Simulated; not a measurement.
# Ca2NCl: energy along a strain

Ca2NCl, R-3m, a = 3.658 Å, c = 19.726 Å (as given, not relaxed at this level: -4.9 GPa, forces to 0.17 eV/Å). The structure is a Materials Project entry; whether it is the stable form wasn't checked. The program: LDA, PAW, 420 eV, Γ-centred 9×9×9 mesh on 4 atoms, Gaussian smearing 0.05 eV; no spin polarisation. Cell vectors (Å): 1.829 1.056 6.575; -1.829 1.056 6.575; 0.000 -2.112 6.575. The cell is strained by x per cent times the pattern (0 1 0 0 0 0) in the order xx yy zz yz xz xy (engineering shears), with fractional coordinates held. y is the free energy over the start, V0 = 19.048 Å³/atom. Points with a strain past 8.5 % were computed too (3) and aren't used here.

```
x (%) y (meV/atom)
-7.50          0.32
-5.00        -10.82
-2.50        -10.48
 0.00          0.00
 2.50         19.43
 5.00         46.70
 7.50             ?
```

**Question.** Fit y = c1 x + c2 x² + c3 x³ to the other rows, get the stiffness along the pattern, and predict the missing energy.

**Answer.** Least squares on the rows shown. y = 6.0725 x + 0.71791 x² − 0.012971 x³. The clamped-ion stiffness p·C·p = 2 × 7.179 eV × 160.2 / 19.048 Å³ = 121 GPa, which is C22 in these axes (second derivative at the start, which stands under stress). At x = 7.50 the fit asked for gives 80.45 meV/atom. The run gave 80.85 meV/atom, so the fit is 0.40 meV/atom too low, 0.44 % of the span of the series, against an rms of 0.02 meV/atom on the fitted rows. The row lies outside the fitted range. With a term in x⁴ added, a fit to the same known rows predicts 80.83 meV/atom, so most of the miss is curvature that the known rows already hold.

Run times: 10 of the runs behind this (LDA single point; inputs of 4 atoms) took 2.5 to 6.1 s of wall time each (median 5.8 s), on one thread (processor not recorded). The program was a development build.
